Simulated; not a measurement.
Property card for BiClO

These are results of DFT PBE, scalar-relativistic, plane waves, PAW, not measurements.

Cutoff 420 eV; k points 6×6×4 on the computed 6-atom cell (Γ-centred); Gaussian smearing, width 0.02 eV; no spin polarisation.

The structure is relaxed at this level of theory with its symmetry kept. Whether it is the stable form of this composition wasn't checked.

The structure is tetragonal, space group P4/nmm (No. 129). Conventional cell: a = 3.911 Å, b = 3.911 Å, c = 8.110 Å, α = 90.00°, β = 90.00°, γ = 90.00°. Bi (site symmetry 4mm) is surrounded by 4 O at 2.34 Å. Cl (site symmetry 4mm) has 4 Bi at 3.10 Å and 4 O at 3.31 Å as nearest neighbours. O (site symmetry -4m2) has 4 Bi at 2.34 Å as nearest neighbours.

| Quantity | Value |
| --- | --- |
| Volume per atom | 139.5 bohr³ |
| Formation energy from the elements' standard states (uncorrected) | -1.262 eV/atom |
| Kohn–Sham band gap | 2.61 eV, indirect from (0.000, 0.417, -0.500) to Z |
| Löwdin character of the top 1 eV of the valence band | Cl 3p 62 %, O 2p 30 % |
| Löwdin character of the lowest 1 eV of the conduction band | Bi 6p 74 %, O 2s 9 % |
| Electron masses at the edge by Cartesian direction of the standard setting (m_e; degenerate bands sorted by energy; no spin-orbit coupling) | x: 0.28; y: 0.28; z: 1.7 |
| Hole masses at the edge by Cartesian direction of the standard setting (m_e; degenerate bands sorted by energy; no spin-orbit coupling) | x: 0.66; y: 1.0; z: 4.6 |
| Electronic dielectric constant xx, yy, zz of the standard setting (independent particles) | 6.5, 6.5, 5.3 |
| Bader charges (e) | Bi (2 in the cell) 1.85, Cl (2 in the cell) -0.67, O (2 in the cell) -1.17 |

Spin-orbit coupling is left out, which matters for the bands of heavy elements. Each cell of BiClO holds layers, and where no dispersion correction was added their binding is poorly described.

Timing: 15 of the runs behind this (inputs of 2 to 6 atoms) took 5.9 s to 4.5 min of wall time each (median 85 s), on one thread of Arm Neoverse N1 (where recorded). Among them: PBE cell relaxation, 35 s; PBE fixed-volume relaxation (7 runs), 82 s to 1.7 min each; PBE single point, 2.2 min. Launch command of the longest: `dft run input.yaml --threads 1 --pin off --max-ram 2560MiB --backend cpu --events-out ev --progress --plain --runs-dir out`. Each time covers all that its run computed. Some hosts were shared, so the times are rough. The program was a development build.
